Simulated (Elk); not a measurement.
# TlCrTe2: the cost of one run

Program: Elk 11.2.3 with local patches. Level of theory: DFT, at the levels named in each step. These are calculated values, not measurements.

2 further runs of the same task are left out: 2 that didn't finish. Runs told in other sessions of the task aren't counted.

## (1) The starting structure

It takes space group P-3m1 (No. 164, trigonal). The conventional cell has a = 4.110 Å, b = 4.110 Å, c = 7.949 Å, α = 90.00°, β = 90.00°, γ = 120.00°. Around Cr (site symmetry -3m) lie 6 Te at 2.78 Å. Tl (site symmetry -3m) is surrounded by 6 Te at 3.46 Å and 2 Cr at 3.97 Å. Around Te (site symmetry 3m) lie 3 Cr at 2.78 Å and 3 Tl at 3.46 Å.

As a file:

```
Cr Tl Te
1.0
     4.10983    0.00000    0.00000
    -2.05492    3.55922    0.00000
     0.00000    0.00000    7.94888
Cr Tl Te
1 1 2
Direct
  0.00000 0.00000 0.50000
  0.00000 0.00000 0.00000
  0.66667 0.33333 0.68330
  0.33333 0.66667 0.31670
```

Elk's input and logs are in atomic units (hartree, bohr).

Atoms are numbered in the order of the input: Cr1, Tl2, Te3, Te4.

## (2) No U, Elk

File elk.in:

```
tasks
  0

xctype
  20

rgkmax
  7.5

gmaxvr
  14.0

lmaxapw
  9

lmaxo
  7

lmaxi
  2

nrmtscf
  1.5

nempty
  14

epspot
  1e-06

epsengy
  1e-05

maxscl
  160

lradstp
  4

swidth
  0.0036749

reducebf
  0.5

spinpol
  .true.

sppath
  './'

avec
  7.76645877357 0.00000000000 0.00000000000
  -3.88322938677 6.72595059535 0.00000000000
  0.00000000000 0.00000000000 15.02121258479

atoms
  3
  'Cr.in'
  1
  0.000000000000 0.000000000000 0.500000000000   0.00000 0.00000 -0.50000
  'Tl.in'
  1
  0.000000000000 0.000000000000 0.000000000000   0.00000 0.00000 0.00000
  'Te.in'
  2
  0.666666666667 0.333333333333 0.683302620000   0.00000 0.00000 0.00000
  0.333333333333 0.666666666667 0.316697380000   0.00000 0.00000 0.00000

ngridk
  8 8 4
```

Elk's species files are used as shipped, but for the radius rmt:

```
Cr.in: 0.408248E-06    2.3300    49.5382    500    : rminsp, rmt, rmaxsp, nrmt
Tl.in: 0.222222E-06    2.7100    52.0168    700    : rminsp, rmt, rmaxsp, nrmt
Te.in: 0.277350E-06    2.5200    40.9670    600    : rminsp, rmt, rmaxsp, nrmt
```

On the command line:

```sh
$ OMP_NUM_THREADS=2 elk
```

Q: Estimate wall time and peak memory on 2 threads of Arm Neoverse V2, shared host.

About 2.1 min, with a peak of 0.21 GiB.
